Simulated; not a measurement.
**Debugging a calculation of Co3W**

Intended: Co3W, PBE, plane waves and PAW. The input:

```yaml
crystal:
  lattice:
    - [5.1199999708, 0.0, 0.0]
    - [-2.5599999854, 4.4340500421, 0.0]
    - [0.0, 0.0, 4.12]
  atoms:
    - { symbol: Co, position: [0.833, 0.666, 0.25], spin: 0.44 }
    - { symbol: Co, position: [0.167, 0.833, 0.75], spin: 0.44 }
    - { symbol: Co, position: [0.334, 0.167, 0.25], spin: 0.44 }
    - { symbol: Co, position: [0.167, 0.334, 0.75], spin: 0.44 }
    - { symbol: Co, position: [0.833, 0.167, 0.25], spin: 0.44 }
    - { symbol: Co, position: [0.666, 0.833, 0.75], spin: 0.44 }
    - { symbol: W, position: [0.3333333333, 0.6666666667, 0.25], spin: -0.15 }
    - { symbol: W, position: [0.6666666667, 0.3333333333, 0.75], spin: -0.15 }
basis:
  ecutwfc: 420
kpoints:
  mp_grid: { grid: [12, 12, 10] }
hamiltonian:
  xc: pbe
scf:
  occupations: { method: gaussian, width: 0.1 }
  max_iter: 1
output:
  forces: true
  stress: true
  eigenvalues: true
  populations: true
magnetization:
  spin_polarized: true
```

Command:

```bash
dft run input.yaml --threads 2 --pin off --max-ram 5120MiB --backend cpu --events-out ev --progress --plain --runs-dir out
```

The program printed (HF is the Harris–Foulkes energy, dr2 the density residual in eV):

```text
Pseudopotential: Co, paw, valence charge 17, recommended cutoff 420 eV (normal)
Pseudopotential: W, paw, valence charge 14, recommended cutoff 420 eV (normal)
Crystal: 8 atoms, lattice volume = 93.534 Å³
Basis set: ecut = 420 eV, 1843 PW (Γ), exchange–correlation on 72×72×60 points (8 copies of the dense FFT grid, shifted against one another)
Bands: 80, of which v1, the nominal top of the filled ones, is band 65 counted from 1 (64 counted from 0)
Symmetry: 24 space group operations
Space group: P63/mmc (ITA 194), of the structure as read, at distance tolerance 4.5e-5 Å
k-points: 114 of 1440
Initial density: superposition of atomic densities
Starting moments: Σ|m| = 2.94 μB on 8 of 8 sites
SCF iter   1: HF=-51524.604109 eV  Δρ=7.83e-2 (↑7.83e-2 ↓4.59e-2) dr2=7.92e0  dr2_m=3.73e-1  M=1.097 μB ∫|m|=1.612 μB
spin=Collinear: Kerker preconditioning applied to the charge; magnetization (m = ρ↑ − ρ↓) channel mixes plain (no charge-response kernel on spin).
Error: did not converge after 1 iterations: dr2 = 7.92e0 (threshold 1.00e-7), under the density mixer `msr1`, which `scf.mixing.algorithm: auto` chose by the deck's other keys (type `scf.mixing.algorithm: msr1` to keep it); raise `scf.max_iter`, which need not help a stalled SCF …
```

Question: Which fault does the input hold?
A. A key that the program doesn't know
B. A charge on a gapped cell under fixed occupations
C. An atom listed twice
D. Too few SCF iterations allowed
E. A cutoff far under the potentials' need

Answer: D. The limit came before the density residual met its threshold. The cure is a higher or no limit.

Fix:

```diff
 scf:
-  max_iter: 1
```

With the mended input the run converges and gives a pressure of -1.74 GPa, a largest force of 0.767 eV/Å, no gap, site moments (μB) Co +0.40 (×6), W -0.14 (×2).

The mended run took 4.2 min on 2 threads of Intel(R) Xeon(R) Processor @ 2.50GHz (Skylake/Cascade Lake), on a shared host, peak memory 1.4 GiB.